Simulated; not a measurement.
# BaCrO4: field gradients at two levels of theory

Cell: a computed structure from the Materials Project (it need not be an observed phase), atoms as given.

Space group Pnma (No. 62); a = 9.1531, b = 5.5365, c = 7.3643 Å.

```csv
site,Wyckoff,site symmetry,x,y,z
Ba,4c,.m.,0.6839,0.2500,0.3451
Cr,4c,.m.,0.0573,0.2500,0.6943
O9,8d,1,0.9183,0.5083,0.1774
O17,4c,.m.,0.3895,0.2500,0.8832
O21,4c,.m.,0.6804,0.2500,0.9676
```

One atom of each set is listed.

First run. Level of theory: DFT, PBE, plane waves and PAW, scalar-relativistic, 420 eV cutoff, Γ-centred 3×4×3 k-points, Fermi–Dirac smearing 0.02 eV.

```tsv
site	V_zz (10²¹ V/m²)	η
Ba	8.18	0.48
Cr	-1.50	0.25
O9	2.76	0.47
O17	2.34	0.33
O21	2.37	0.48
```

Second run. The same atoms and settings, except that the functional is r2SCAN and the cutoff is 500 eV.

(1) What does the second run give?

Answers

(1) 

| site | V_zz | η | change of V_zz |
| --- | --- | --- | --- |
| Ba | 8.64 | 0.46 | +0.46 |
| Cr | -1.54 | 0.22 | -0.04 |
| O9 | 3.28 | 0.43 | +0.52 |
| O17 | 2.75 | 0.27 | +0.41 |
| O21 | 2.85 | 0.40 | +0.48 |

The largest change of V_zz is on O9, from 2.76 to 3.28. In per cent, |V_zz| changes by +6 on Ba, +3 on Cr, +18 to +20 on O (all sites that start above 0.5).

Without spin–orbit coupling (the program notes it for Ba) the gradients can shift by some per cent, and by up to a factor of two, as the program warns.
For the second run: The largest force is 0.4 eV/Å, so the atoms aren't at the calculated equilibrium and relaxing them would move these values.

Cost: of two timed runs behind this (inputs of 24 atoms), the shorter took 30 s of wall time and the longer 57 s, on one thread of Intel Xeon 6975P-C (Granite Rapids). Launch command: `dft run input.yaml --threads 1 --pin off --max-ram 2560MiB --backend cpu --events-out ev --progress --plain --runs-dir out`. The hosts were shared, so the times are rough. The program was a development build.
